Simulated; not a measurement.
## GeI₂ under strains and displacements

Method: DFT PBE, scalar-relativistic, plane waves, PAW.

Cutoff 420 eV; k points 9×9×4 on the computed 3-atom cell (Γ-centred); Gaussian smearing, width 0.02 eV; no spin polarisation.

Reference cell:

```xyz
3
Lattice="4.1300 0.0000 0.0000 -2.0650 3.5767 0.0000 0.0000 0.0000 6.7900" Properties=species:S:1:pos:R:3 pbc="T T T"
Ge    0.0000    0.0000    0.0000
I     0.0000    2.3845    1.6975
I     2.0650    1.1922    5.0925
```

Each variant moves atoms of this cell by the vectors given, if any (Å), and then applies a symmetric strain (tensor components, Cartesian axes). The reference cell isn't relaxed at this level. Energies are per atom at zero smearing, counted from the lowest variant. Pressure is positive in compression.

1. no strain; moves: I3 (0.000, 0.045, 0.000)
2. strain (xx yy zz yz xz xy, %) -1.00 -3.69 -4.91 -0.13 -1.55 3.00; moves: Ge1 (0.049, 0.016, 0.051); I2 (-0.037, 0.028, -0.030); I3 (-0.012, -0.044, -0.021)
3. strain (xx yy zz yz xz xy, %) -5.17 -5.17 3.83 0.00 0.00 0.00; moves: I2 (0.000, 0.000, 0.122); I3 (0.000, 0.000, -0.122)

| result | ΔE (meV/atom) | P (GPa) | largest force (eV/Å) | gap on mesh (eV) |
| --- | --- | --- | --- | --- |
| A | 181.4 | 9.97 | 1.94 | 1.27 |
| B | 68.7 | 5.04 | 0.07 | 1.50 |
| C | 0.0 | 4.06 | 0.48 | 1.86 |

Task: Which variant gave which result?

Result: A is 2, B is 3, C is 1. The pressure falls as the cell grows: from the smallest volume to the largest the variants are 2, 3, 1.

Spin-orbit coupling is left out, which matters for the bands of heavy elements. An odd mesh misses points on the zone edge, so a gap read on it can be too wide. Each cell of GeI2 holds layers, and where no dispersion correction was added their binding is poorly described.

Time and hardware: 3 timed runs behind this (PBE single point; inputs of 3 atoms) took 16 to 91 s of wall time each, on one thread (processor not recorded). Launch command: `dft run input.yaml --threads 1 --pin off --max-ram 1331MiB --backend cpu --events-out ev --progress --plain --runs-dir out`. The program was a development build.
